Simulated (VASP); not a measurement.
Crystal: MgRh.

```
Mg Rh
1.0
     3.12228    0.00000    0.00000
     0.00000    3.12228    0.00000
     0.00000    0.00000    3.12228
Mg Rh
1 1
Direct
  0.00000 0.00000 0.00000
  0.50000 0.50000 0.50000
```

```yaml
Program: VASP 6.6.1
Task: relaxation of cell and atoms
Functional: PBE
Dispersion: D3(BJ)
Potentials_or_basis: VASP PAW PBE potentials, release 64 (Mg, Rh_pv)
Cutoff: 600 eV
k_mesh: 14 × 14 × 14
Occupations: gaussian, width 0.1 eV
Spin: no spin polarisation
```

At the start: pressure -5.6 GPa; volume 15.22 Å³/atom.

Task: How do energy, volume and symmetry change on relaxing?

Result: Over 3 steps the energy falls by 12.9 meV/atom and the volume is 14.51 Å³/atom (-4.6 %); space group Pm-3m (No. 221, to 0.05 Å).

Step by step:
```tsv
step	energy change (eV)	largest force (eV/Å)	pressure (GPa)	volume (Å³)
1	0.0000	0.0000	-5.61	30.44
2	-0.0145	0.0000	4.30	28.15
3	-0.0259	0.0000	-0.01	29.03
```

Final structure:
```
Mg Rh
1.0
     3.07323    0.00000    0.00000
     0.00000    3.07323    0.00000
     0.00000    0.00000    3.07323
Mg Rh
1 1
Cartesian
  0.0000 0.0000 0.0000
  1.5366 1.5366 1.5366
```

Caveat: pairwise dispersion overbinds metals, which lowers pressure and volume.

Cost: the PBE+D3(BJ) cell relaxation behind this (2 atoms in its input) needed 52 s on one MPI rank of Intel Xeon Platinum 8488C (Sapphire Rapids). Command: `mpirun -np 1 vasp_std > vasp.out`. The host was shared with other jobs, which can slow a run.
